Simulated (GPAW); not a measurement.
The system is LiH.

```
Li H
1.0
     0.00000    2.03675    2.03675
     2.03675    0.00000    2.03675
     2.03675    2.03675    0.00000
Li H
1 1
Cartesian
  0.0000 0.0000 0.0000
  2.0368 2.0368 2.0368
```

```yaml
Program: GPAW 26.7.0
Task: relaxation of cell and atoms
Functional: PBEsol
Dispersion: D4
Potentials_or_basis: PAW data sets generated in the run's folder for this functional
Cutoff: 800 eV
Basis: pw
k_mesh: 11 × 11 × 11
Occupations: fermi-dirac, width 0.05 eV
Spin: no spin polarisation
```

At the start: pressure -2.7 GPa; volume 8.45 Å³/atom.

Q: How do energy, volume and symmetry change on relaxing?

A: Over 3 steps the energy falls by 6.1 meV/atom and the volume is 7.73 Å³/atom (-8.5 %); space group Fm-3m (No. 225, to 0.05 Å).

The path:
```tsv
step	energy change (eV)	largest force (eV/Å)	pressure (GPa)	volume (Å³)
1	0.0000	0.0000	-2.73	16.90
2	-0.0009	0.0000	-2.65	16.85
3	-0.0122	0.0000	0.18	15.46
```

Final structure:
```xyz
2
Lattice="0.0000 1.9773 1.9773 1.9773 0.0000 1.9773 1.9773 1.9773 0.0000" Properties=species:S:1:pos:R:3 pbc="T T T"
Li    0.0000    0.0000    0.0000
H     1.9773    1.9773    1.9773
```

Caveat: the data sets keep Ga 3d, Li 1s and Be 1s frozen, and some such compounds lay over 1.5 % in volume off other programs; the real-space grid changes only in steps as the cell moves.

Run time: the PBEsol+D4 cell relaxation behind this (2 atoms in its input) took 41 s of wall time on one thread of Intel Xeon Platinum 8488C (Sapphire Rapids). The host was shared, so the time is rough.
